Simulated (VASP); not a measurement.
# TiS (P-6m2) in VASP: settings compared

The runs below take TiS through single point, relaxation of the atoms, with PBE, RPBE+U.

Program: VASP 6.6.1. These are calculated values, not measurements. Logs are shortened: lines on timing, memory, paths and dates and some standing lists are left out, and cuts for length are marked.

## Step 1: The crystal as given

Symmetry: P-6m2, No. 187, hexagonal system. The conventional cell has a = 3.267 Å, b = 3.267 Å, c = 3.217 Å, α = 90.00°, β = 90.00°, γ = 120.00°. Ti (site symmetry -6m2) is surrounded by 6 S at 2.48 Å. Around S (site symmetry -6m2) lie 6 Ti at 2.48 Å.

The cell comes from a database or a generator and needn't be the stable form of this composition.

## Step 2: Single point, PBE

The input, INCAR:

```
ALGO = Normal
EDIFF = 1E-6
ENCUT = 450
GGA = PE
ISIF = 2
ISMEAR = 0
LASPH = T
LCHARG = F
LREAL = F
LWAVE = F
NELM = 100
PREC = Accurate
SIGMA = 0.02
```

The input, KPOINTS:

```
k-points
0
Gamma
  5 5 4
```

The input, POSCAR:

```
TiS
1.0
    3.2671707815      0.0000000000      0.0000000000
   -1.6335853908      2.8294528953      0.0000000000
    0.0000000000      0.0000000000      3.2170621100
Ti S
1 1
Direct
    0.6666666667      0.3333333333      0.0000000000
    0.0000000000      0.0000000000      0.5000000000
```

Potentials or basis: VASP PAW PBE potentials, release 64 (Ti_sv_GW, S_GW).

The run is started by

```
$ cat potpaw_PBE.64/Ti_sv_GW/POTCAR potpaw_PBE.64/S_GW/POTCAR > POTCAR
$ mpirun -np 1 vasp_std > vasp.out
```

OUTCAR:

```text
EDIFF = 1E-6
   ENCUT = 450
   GGA = PE
   ISIF = 2
   ISMEAR = 0
   LASPH = T
   LREAL = F
   NELM = 100
   PREC = Accurate

 ion  position               nearest neighbor table
   1  0.667  0.333  0.000-   2 2.48   2 2.48   2 2.48   2 2.48   2 2.48   2 2.48
   2  0.000  0.000  0.500-   1 2.48   1 2.48   1 2.48   1 2.48   1 2.48   1 2.48

  LATTYP: Found a hexagonal cell.
 ALAT       =     3.2671707815
 C/A-ratio  =     0.9846629776

  Lattice vectors:

 A1 = (   3.2671707815,   0.0000000000,   0.0000000000)
 A2 = (  -1.6335853908,   2.8294528953,   0.0000000000)
 A3 = (   0.0000000000,   0.0000000000,   3.2170621100)

Analysis of symmetry for initial positions (statically):
=====================================================================
 Subroutine PRICEL returns:
 Original cell was already a primitive cell.

 Routine SETGRP: Setting up the symmetry group for a
 hexagonal supercell.

 Subroutine GETGRP returns: Found 12 space group operations
 (whereof 12 operations were pure point group operations)
 out of a pool of 24 trial point group operations.

The static configuration has the point symmetry D_3h.

Analysis of symmetry for dynamics (positions and initial velocities):
=====================================================================
 Subroutine PRICEL returns:
 Original cell was already a primitive cell.

 Routine SETGRP: Setting up the symmetry group for a
 hexagonal supercell.

 Subroutine GETGRP returns: Found 12 space group operations
 (whereof 12 operations were pure point group operations)
 out of a pool of 24 trial point group operations.

The dynamic configuration has the point symmetry D_3h.

 Subroutine INISYM returns: Found 12 space group operations
 (whereof 12 operations are pure point group operations),
 and found     1 'primitive' translations

----------------------------------------------------------------------------------------

                                     Primitive cell

  volume of cell :      29.7395

  direct lattice vectors                    reciprocal lattice vectors
     3.267170781  0.000000000  0.000000000     0.306075215  0.176712608  0.000000000
    -1.633585391  2.829452895  0.000000000     0.000000000  0.353425216  0.000000000
     0.000000000  0.000000000  3.217062110     0.000000000  0.000000000  0.310842615

  length of vectors
     3.267170781  3.267170782  3.217062110     0.353425216  0.353425216  0.310842615

  position of ions in fractional coordinates (direct lattice)
     0.666666667  0.333333333  0.000000000
     0.000000000  0.000000000  0.500000000

  ion indices of the primitive-cell ions
   primitive index   ion index
                 1           1
                 2           2

----------------------------------------------------------------------------------------

 KPOINTS: k-points

Automatic generation of k-mesh.
 Grid dimensions read from file:
 generate k-points for:    5    5    4

 Generating k-lattice:

  Cartesian coordinates                     Fractional coordinates (reciprocal lattice)
     0.061215043  0.035342522  0.000000000     0.200000000  0.000000000  0.000000000
     0.000000000  0.070685043  0.000000000     0.000000000  0.200000000  0.000000000
     0.000000000  0.000000000  0.077710654     0.000000000  0.000000000  0.250000000

  Length of vectors
     0.070685043  0.070685043  0.077710654

  Shift w.r.t. Gamma in fractional coordinates (k-lattice)
     0.000000000  0.000000000  0.000000000

 Subroutine IBZKPT returns following result:
 ===========================================

 Found     15 irreducible k-points:

 Following reciprocal coordinates:
            Coordinates               Weight
  0.000000  0.000000  0.000000      1.000000
  0.200000 -0.000000  0.000000      6.000000
  0.400000  0.000000  0.000000      6.000000
  0.200000  0.200000  0.000000      6.000000
  0.400000  0.200000  0.000000      6.000000
  0.000000  0.000000  0.250000      2.000000
  0.200000 -0.000000  0.250000     12.000000
  0.400000  0.000000  0.250000     12.000000
  0.200000  0.200000  0.250000     12.000000
  0.400000  0.200000  0.250000     12.000000
  0.000000  0.000000  0.500000      1.000000
  0.200000 -0.000000  0.500000      6.000000
  0.400000  0.000000  0.500000      6.000000
  0.200000  0.200000  0.500000      6.000000
  0.400000  0.200000  0.500000      6.000000
   k-points           NKPTS =     15   k-points in BZ     NKDIM =     15   number of bands    NBANDS=     13
   number of dos      NEDOS =    301   number of ions     NIONS =      2
   total plane-waves  NPLWV =  13824
   dimension x,y,z NGX =    24 NGY =   24 NGZ =   24
   dimension x,y,z NGXF=    48 NGYF=   48 NGZF=   48
   ions per type =               1   1
   NGX,Y,Z   is equivalent  to a cutoff of  12.21, 12.21, 12.40 a.u.
   NGXF,Y,Z  is equivalent  to a cutoff of  24.42, 24.42, 24.80 a.u.
 SYSTEM =  unknown system
   PREC   = accura    normal or accurate (medium, high low for compatibility)
   ISTART =      0    job   : 0-new  1-cont  2-samecut
   ICHARG =      2    charge: 1-file 2-atom 10-const
   ISPIN  =      1    spin polarized calculation?
   LNONCOLLINEAR =      F non collinear calculations
   LSORBIT =      F    spin-orbit coupling
   LASPH  =      T    aspherical Exc in radial PAW
   ENCUT  =  450.0 eV  33.07 Ry    5.75 a.u.   5.65  5.65  5.56*2*pi/ulx,y,z
   NELM   =    100;   NELMIN=  2; NELMDL= -5     # of ELM steps
   EDIFF  = 0.1E-05   stopping-criterion for ELM
   LREAL  =      F    real-space projection
   EDIFFG = 0.1E-04   stopping-criterion for IOM
   NSW    =      0    number of steps for IOM
   IBRION =     -1    ionic relax: 0-MD 1-quasi-New 2-CG
   NFREE  =      0    steps in history (QN), initial steepest desc. (CG)
   ISIF   =      2    stress and relaxation
   ISYM   =      2    0-nonsym 1-usesym 2-fastsym
   POTIM  = 0.5000    time-step for ionic-motion
   TEBEG  =    0.0;   TEEND  =   0.0 temperature during run
   PSTRESS=    0.0 pullay stress
   NELECT =      18.0000    total number of electrons
   NUPDOWN=      -1.0000    fix difference up-down
   EMIN   =  10.00;   EMAX   =-10.00  energy-range for DOS
   EFERMI =   0.00;   METHOD = LEGACY
   ISMEAR =     0;   SIGMA  =   0.02  broadening in eV -4-tet -1-fermi 0-gaus
   EFERMI_NEDOS =   21; number of points for ismear=-14 and -15
   IALGO  =     38    algorithm
   IMIX   =      4    mixing-type and parameters
     AMIX     =   0.40;   BMIX     =  1.00
     AMIX_MAG =   1.60;   BMIX_MAG =  1.00
  volume/ion in A,a.u.               =      14.87       100.35
  Fermi-wavevector in a.u.,A,eV,Ry     =   1.384802  2.616897 26.091582  1.917677
  Thomas-Fermi vector in A             =   2.509272
   LORBIT       =      0    0 simple, 1 ext, 2 COOP (PROOUT), +10 PAW based schemes
   GGA     = PE    functional components
   LHFCALC =     F    Hartree Fock is set to
   AEXX    =    0.0000 exact exchange contribution
   IVDW    =     0    specifies the selected vdW correction
   LEPSILON=     F    determine dielectric tensor
   LRPA    =     F    only Hartree local field effects (RPA)
 non-spin polarized calculation
 Gauss-broadening in eV      SIGMA  =   0.02
  energy-cutoff  :      450.00
  volume of cell :       29.74
 maximum number of plane-waves:       660
 NGX is ok and might be reduce to    24
   NGX = 11   NGY = 11   NGZ = 11

 number of electron      17.9999996 magnetization

 Free energy of the ion-electron system (eV)
  ---------------------------------------------------
  ext. energy  EPLUGINS =         0.00000000
  ---------------------------------------------------
  free energy    TOTEN  =       -17.11841027 eV

  energy without entropy =      -17.11812967  energy(sigma->0) =      -17.11826997

 E-fermi :   9.9751     XC(G=0): -11.7625

 val. band max:        9.7624802787   @ k =   0.0000   0.0000   0.5000
 cond. band min:       9.9765403303   @ k =   0.0000   0.0000   0.2500
 fundamental gap:      0.2140600516
 Fermi energy:         9.9750783931

 k-point     1 :       0.0000    0.0000    0.0000
  band No.  band energies     occupation
      1     -47.4241      2.00000
      2     -23.7464      2.00000
      3     -23.5693      2.00000
      4     -23.5693      2.00000
      5      -5.9433      2.00000
      6       6.6617      2.00000
      7       6.6617      2.00000
      8       7.0762      2.00000
      9       7.6844      2.00000
     10      11.1215      0.00000
     11      11.1215      0.00000
     12      12.4268      0.00000
     13      12.4318      0.00000

 k-point     2 :       0.2000   -0.0000    0.0000
  band No.  band energies     occupation
      1     -47.4169      2.00000
      2     -23.7366      2.00000
      3     -23.6414      2.00000
      4     -23.5854      2.00000
      5      -5.4497      2.00000
      6       4.8994      2.00000
      7       6.6521      2.00000
      8       6.7306      2.00000
      9       8.1690      2.00000
     10      10.9494      0.00000
     11      11.4842      0.00000
     12      11.8803      0.00000
     13      12.0963      0.00000

 k-point     3 :       0.4000    0.0000    0.0000
  band No.  band energies     occupation
      1     -47.4048      2.00000
      2     -23.7558      2.00000
      3     -23.7205      2.00000
      4     -23.6112      2.00000
      5      -4.4485      2.00000
      6       2.7109      2.00000
      7       6.1537      2.00000
      8       6.7857      2.00000
      9       8.0950      2.00000
     10      10.6891      0.00000
     11      11.7340      0.00000
     12      11.9389      0.00000
     13      12.8795      0.00000
[... 161 lines left out ...]
 k-point    14 :       0.2000    0.2000    0.5000
  band No.  band energies     occupation
      1     -47.3935      2.00000
      2     -23.8914      2.00000
      3     -23.6860      2.00000
      4     -23.6047      2.00000
      5      -3.9393      2.00000
      6       3.1684      2.00000
      7       4.3795      2.00000
      8       5.6352      2.00000
      9       9.0197      2.00000
     10      11.3406      0.00000
     11      11.8523      0.00000
     12      11.9614      0.00000
     13      13.7036      0.00000

 k-point    15 :       0.4000    0.2000    0.5000
  band No.  band energies     occupation
      1     -47.3874      2.00000
      2     -23.8763      2.00000
      3     -23.7184      2.00000
      4     -23.6365      2.00000
      5      -3.6662      2.00000
      6       3.5017      2.00000
      7       3.5904      2.00000
      8       5.2085      2.00000
      9       9.4545      2.00000
     10      11.9548      0.00000
     11      12.1565      0.00000
     12      12.4342      0.00000
     13      14.1178      0.00000

------------------------ aborting loop because EDIFF is reached ----------------------------------------

  FORCE on cell =-STRESS in cart. coord.  units (eV):
  Direction    XX          YY          ZZ          XY          YZ          ZX
  --------------------------------------------------------------------------------------
  -------------------------------------------------------------------------------------
  Total        0.0731646      0.0731646     -0.0103521     -0.0000000     -0.0000000     -0.0000000
  in kB        3.9416472      3.9416472     -0.5577055     -0.0000000     -0.0000000     -0.0000000
  external PRESSURE =       2.4418630 kB  Pullay stress =       0.0000000 kB

 VOLUME and BASIS-vectors are now :
 -----------------------------------------------------------------------------
  energy-cutoff  :      450.00
  volume of cell :       29.74
      direct lattice vectors                 reciprocal lattice vectors
     3.267170781  0.000000000  0.000000000     0.306075215  0.176712608  0.000000000
    -1.633585391  2.829452895  0.000000000     0.000000000  0.353425216  0.000000000
     0.000000000  0.000000000  3.217062110     0.000000000  0.000000000  0.310842615

 POSITION                                       TOTAL-FORCE (eV/Angst)
 -----------------------------------------------------------------------------------
      1.63359      0.94315      0.00000        -0.000000      0.000000      0.000000
      0.00000      0.00000      1.60853         0.000000      0.000000      0.000000
 -----------------------------------------------------------------------------------
    total drift:                               -0.000001      0.000000      0.000000

  FREE ENERGIE OF THE ION-ELECTRON SYSTEM (eV)
  ---------------------------------------------------
  free  energy   TOTEN  =       -17.1184102725 eV

  energy  without entropy=      -17.1181296684  energy(sigma->0) =      -17.11826997
```

Wall time 22 s (1 thread of Intel Xeon Platinum 8175M at 2.50GHz (Skylake/Cascade Lake), shared host); peak memory 0.14 GiB.

Results:

* Free energy: -17.1184 eV
* Pressure: 0.2 GPa
* Band gap on the k mesh: none (metal or under the smearing width)

Stress tensor (GPa, compression positive):
```
 0.39  0.00  0.00
 0.00  0.39  0.00
 0.00  0.00 -0.06
```

Caveat: the k mesh is coarse (spacing up to 0.49 Å⁻¹), so the values aren't converged; the cutoff is under 1.25 times the usual one of these potentials, so pressure, stress and relaxed cells hold a basis-set (Pulay) error.

## Step 3: Relaxation of the atoms, RPBE+U (atoms moved at random, drawn with an rms of 0.05 Å)

The input, INCAR:

```
ALGO     = Normal         # electronic algorithm
EDIFF    = 1E-7           # SCF threshold, eV
EDIFFG   = -0.01          # ionic threshold
ENCUT    = 600            # plane-wave cutoff, eV
GGA      = RP             # functional
IBRION   = 2              # ionic algorithm
ISIF     = 2              # what is computed and relaxed
ISMEAR   = -5             # smearing method
LASPH    = True           # aspherical terms in the spheres
LCHARG   = False          # write CHGCAR
LDAU     = True           # DFT+U
LDAUJ    = 0 0          
LDAUL    = 2 -1           # shell
LDAUPRINT= 1            
LDAUTYPE = 2            
LDAUU    = 5.3 0          # U, eV
LMAXMIX  = 4              # l up to which the mixer works
LREAL    = False          # projectors in reciprocal space
LWAVE    = False          # write WAVECAR
NELM     = 80             # most SCF steps
NSW      = 60             # ionic steps
PREC     = Accurate       # precision mode
SIGMA    = 0.05           # smearing width, eV
```

The input, TiS.cif:

```cif
data_TiS
_cell_length_a 3.21706211
_cell_length_b 3.26717078
_cell_length_c 3.26717078
_cell_angle_alpha 120.00000000
_cell_angle_beta 90.00000000
_cell_angle_gamma 90.00000000
_space_group_name_H-M_alt 'P1'
_space_group_name_Hall 'P 1'
_space_group_IT_number 1
loop_
_space_group_symop_operation_xyz
'x,y,z'
loop_
_atom_site_label
_atom_site_type_symbol
_atom_site_symmetry_multiplicity
_atom_site_Wyckoff_symbol
_atom_site_fract_x
_atom_site_fract_y
_atom_site_fract_z
_atom_site_occupancy
Ti1 Ti 1 a 0.0002640000 0.3424040000 0.6777150000 1
S1 S 1 a 0.5080100000 0.0044250000 0.0075120000 1
```

The input, KPOINTS:

```
k-points
0
Gamma
  8 9 9
```

The input, POSCAR:

```
Ti S 
 1.0000000000000000
     3.2170621100000001    0.0000000000000000    0.0000000000000000
     0.0000000000000000    3.2671707799999998    0.0000000000000000
     0.0000000000000000   -1.6335853899999992    2.8294528939822197
 Ti  S  
   1   1
Cartesian
  0.0008493043970400  0.0115870211712705  1.9175626680451596
  1.6342997225011002  0.0021857372518200  0.0212548501395944
```

Potentials or basis: VASP PAW PBE potentials, release 64 (Ti_sv_GW, S_GW).

The run is started by

```
$ ase convert -i cif -o vasp TiS.cif POSCAR
$ cat potpaw_PBE.64/Ti_sv_GW/POTCAR potpaw_PBE.64/S_GW/POTCAR > POTCAR
$ mpirun -np 1 vasp_std > vasp.out
```

Wall time 8.7 min (1 thread of Intel Xeon Platinum 8559C (Emerald Rapids), shared host); peak memory 0.41 GiB.

Results (log left out):

* Free energy: -12.6428 eV
* Energy gained by relaxing: 1.9 meV/atom
* Ionic steps: 5
* Pressure after relaxing: 8.7 GPa
* Largest force after relaxing: 0.004 eV/Å
* Band gap on the k mesh: none (metal or under the smearing width)

Forces in eV/Å, atoms in the order of the input:
```
Ti  -0.003  0.001  0.001
S    0.003 -0.001 -0.001
```

Stress tensor (GPa, compression positive):
```
10.34  0.00  0.00
 0.00  7.97  0.10
 0.00  0.10  7.75
```

Step by step:
| step | energy change (eV) | largest force (eV/Å) | pressure (GPa) |
| --- | --- | --- | --- |
| 1 | 0.0000 | 0.2644 | 8.76 |
| 2 | -0.0037 | 0.0319 | 8.69 |
| 3 | -0.0038 | 0.0231 | 8.69 |
| 4 | -0.0038 | 0.0239 | 8.69 |
| 5 | -0.0038 | 0.0035 | 8.69 |

Final structure:
```yaml
crystal:
  lattice:
    - [3.21706, 0.00000, 0.00000]
    - [0.00000, 3.26717, 0.00000]
    - [0.00000, -1.63359, 2.82945]
  atoms:
    - { symbol: Ti, position: [0.00419, 0.34009, 0.67595] }
    - { symbol: S, position: [0.50408, 0.00674, 0.00927] }
```

Levels at points of the mesh, in eV from the Fermi level:
```
           k point  band 5  band 6  band 7  band 8  band 9  band 10  band 11  band 12  band 13
(0.00, 0.00, 0.00)  -16.21   -3.44   -3.44   -3.21   -2.37     1.68     1.68     2.48     2.49
(0.50, 0.00, 0.00)  -14.77   -8.47   -2.80   -2.80   -0.09    -0.08     1.61     1.91     1.91
```

Eigenvalues of the final occupation matrices:
```tsv
site	spin	trace	eigenvalues
site 1 d	1	0.78	0.11 0.11 0.17 0.18 0.20
site 1 d	2	0.78	0.11 0.11 0.17 0.18 0.20
```

Caveat: the PAW data sets were made with another functional, which shifts forces and pressure a little; U without spin polarisation on a metal has little footing; tetrahedron occupations give inexact forces and stress in metals.
